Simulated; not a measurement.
# Zr₃N₄: Zr-91 NMR of the central transition

Cell: a COD entry, its atoms then relaxed with PBE in this cell.

Space group I-43d (No. 220); a = 6.7400 Å.

```
site  Wyckoff  site symmetry       x       y       z
  Zr      12a           -4..  0.3750  0.0000  0.2500
   N      16c            .3.  0.0687  0.0687  0.0687
```

One atom of each set is listed; the run and its k-mesh use a cell of 14 atoms with edges of 5.84, 5.84, 5.84 Å.

Method: Kohn–Sham DFT, PBE, plane waves and PAW, scalar-relativistic, 420 eV cutoff, Γ-centred 6×6×6 k-points, Fermi–Dirac smearing 0.02 eV.

Zr-91 has I = 5/2 and Q = -176.0 mb (Pyykkö 2018); at 21.1 T its Larmor frequency is ν₀ = 83.9 MHz. Only the quadrupole interaction is simulated: positions count from each site's isotropic chemical shift, and shift anisotropy, dipolar and J coupling are left out.

Task: Give C_Q, η, the quadrupolar product P_Q = |C_Q|(1 + η²/3)^½, the second-order isotropic shift and the breadth of the pattern (static powder) for each Zr site.

Result: 

```csv
site,first shell,C_Q (MHz),η,P_Q (MHz),δ_QIS (ppm),breadth (kHz)
Zr,8 N at 2.23–2.44 Å,-42.5,0.00,42.5,-1540,673
```

δ_QIS = −(ν_Q²/30ν₀²)[I(I+1) − 3/4](1 + η²/3) × 10⁶ ppm with ν_Q = 3|C_Q|/[2I(2I−1)]; it falls as 1/B₀² in ppm, and the breadth as 1/B₀ in kHz.

An axis of threefold or higher order runs through Zr, so V_zz lies along it and η is zero.

Without spin–orbit coupling (the program notes it for Zr) the gradients can shift by some per cent, and by up to a factor of two, as the program warns.

Run time: a run of the calculation behind this (14 atoms in its input) needed 23 s on one thread of Intel Xeon 6975P-C (Granite Rapids). Launch command: `dft run input.yaml --threads 1 --pin off --max-ram 2560MiB --backend cpu --events-out ev --progress --plain --runs-dir out`. The host was shared, so the time is rough. The program was a development build.
